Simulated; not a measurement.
MnPd (P4/mmm), DFT, PBEsol, PAW with the program's default frozen-core files, scalar-relativistic.

Command: `dft run input.yaml --threads 2 --pin off --max-ram 5120MiB --backend cpu --events-out ev --progress --plain --runs-dir out`

```yaml
crystal:
  lattice:
    - [2.877, 0.0, 0.0]
    - [0.0, 2.877, 0.0]
    - [0.0, 0.0, 3.585]
  atoms:
    - { symbol: Mn, position: [0.0, 0.0, 0.0], spin: 3.9, spin_axis: [0.0, 0.0, 1.0] }
    - { symbol: Pd, position: [0.5, 0.5, 0.5], spin: 0.4, spin_axis: [0.0, 0.0, 1.0] }
magnetization:
  noncollinear: true
  spin_spiral: { q: [0.0, 0.0833333333, 0.0] }
kpoints:
  mp_grid: { grid: [12, 12, 7], shift: [0.0, 0.5, 0.0] }
scf:
  occupations: { method: fermi_dirac, width: 0.1 }
  max_iter: 60
  lower_state_search: "off"
hamiltonian:
  xc: pbesol
  pseudopotentials: { kind: paw }
output:
  eigenvalues: false
```

How does this run end?

The input was rejected before any iteration. Moments along the rotation axis don't turn, so there is no spiral.
```
Error: inconsistent input (magnetization.spin_spiral, crystal.atoms[].spin_axis): no atom starts with a moment across z, which is what a spiral turns (a moment without a spin_axis starts along z); type a spin_axis across z, or at a slant to it for a cone
```

Time and hardware: the run behind this (2 atoms in its input) lasted 0.03 s of wall time on 2 threads of Arm Neoverse V2, with a peak memory of 0.053 GiB. The host was shared, and the program was a development build.
